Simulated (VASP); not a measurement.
Set up this calculation in VASP 6.6.1, as the native input.

| Item | Value |
| --- | --- |
| Task | relaxation of cell and atoms |
| Functional | PBE |
| Potentials or basis | VASP PAW PBE potentials, release 64 (Ti_sv, Te) |
| Cutoff | 520 eV |
| k mesh | 8 × 8 × 4 |
| Occupations | gaussian, width 0.1 eV |
| Spin | no spin polarisation |
| Further INCAR settings | ALGO = Normal; EDIFF = 1e-07; IBRION = 2; POTIM = 0.3; EDIFFG = -0.005; NSW = 60; ISIF = 3 |

The structure of TiTe lies in POSCAR:

```
TiTe                                    
1.0
    3.6909543671      0.0000000000      0.0000000000
   -1.8454771835      3.1964602449     -0.0000000000
   -0.0000000000      0.0000000000      7.2524981919
  Ti              Te            
     2     2
Direct
     0.0000000000000000    0.0000000000000000    1.0000000000000000
     0.0000000000000000    0.0000000000000000    0.5000000000000000
     0.3333333300000021    0.6666666699999979    0.2500000000000000
     0.6666666699999979    0.3333333300000021    0.7500000000000000
```

One way to write it, as run:

INCAR

```
SYSTEM = TiTe
ALGO = Normal
EDIFF = 1E-7
EDIFFG = -0.005
ENCUT = 520
GGA = PE
IBRION = 2
ISIF = 3
ISMEAR = 0
LASPH = .True.
LCHARG = .False.
LREAL = .False.
LWAVE = .False.
NELM = 120
NSW = 60
POTIM = 0.3
PREC = Accurate
SIGMA = 0.1
```

KPOINTS

```
k-points
0
Gamma
  8 8 4
  0 0 0
```

Potentials or basis: VASP PAW PBE potentials, release 64 (Ti_sv, Te).

Run with:

```sh
$ cat potpaw_PBE.64/Ti_sv/POTCAR potpaw_PBE.64/Te/POTCAR > POTCAR
$ mpirun -np 1 vasp_std > vasp.out
```

It gave:

```json
{"Relaxed volume": "21.40 Å³/atom", "Relaxed cell": "a = 3.690 Å, b = 3.690 Å, c = 7.260 Å, α = 90.00°, β = 90.00°, γ = 120.00°", "Space group after relaxing (to 0.05 Å)": "P6_3/mmc (No. 194)", "Energy gained by relaxing": "0.0 meV/atom", "Ionic steps": "5", "Pressure after relaxing": "0.0 GPa", "Band gap on the k mesh": "none (metal or under the smearing width)"}
```

Run time: 74 s on 1 thread of Intel(R) Xeon(R) 6975P-C (Granite Rapids), on a shared host, peak memory 0.23 GiB.
